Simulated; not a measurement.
Stiffness of BAs from strained cells

```xyz
2
Lattice="0.0000 2.4096 2.4096 2.4096 0.0000 2.4096 2.4096 2.4096 0.0000" Properties=species:S:1:pos:R:3 pbc="T T T"
B     3.6144    3.6144    3.6144
As    0.0000    0.0000    0.0000
```

Atoms are numbered in the order listed.

Structure from Materials Project entry mp-10044 (possibly hypothetical), not relaxed further.

These are results of an electronic-structure code, DFT, LDA, all-electron LAPW, scalar-relativistic, not measurements.

Sampling and basis: a Γ-centred 11×11×11 k mesh, Fermi–Dirac smearing of 0.01 eV, basis error target 1 meV/atom, no spin polarisation.

The unstrained cell is at -7.19 GPa. Large strains and very small stresses are left out. Each strain is applied once, with fractional coordinates held (clamped ions), and σ below is the change of stress, positive in tension. One finite strain gives stress–strain coefficients at this pressure with an error of the order of the strain times third-order constants, a few per cent for each per cent of strain.

Task: Estimate the stiffness probed by this change, and the stress that it gives: equal xy, yz and zx engineering shear strains of +1.5 %.

Result: σxy = 2.21 GPa and γxy = 2εxy = 0.0150, so C44 (clamped ions) = σxy/γxy = 147 GPa.

Task: With z strained by +3 % at fixed volume, the run gives σzz − σxx = 9.60 GPa and εzz − εxx = 0.0447. Which stiffness follows?

Result: C11 − C12 = (σzz − σxx)/(εzz − εxx) = 215 GPa.

Cost: 3 timed runs behind this (inputs of 2 atoms) took 21 to 34 s of wall time each, on one thread of Arm Neoverse V1. Launch command: `dft run input.yaml --threads 1 --pin off --max-ram 2048MiB --backend cpu --events-out ev --progress --plain --runs-dir out`. The hosts were shared, and the program was a development build.
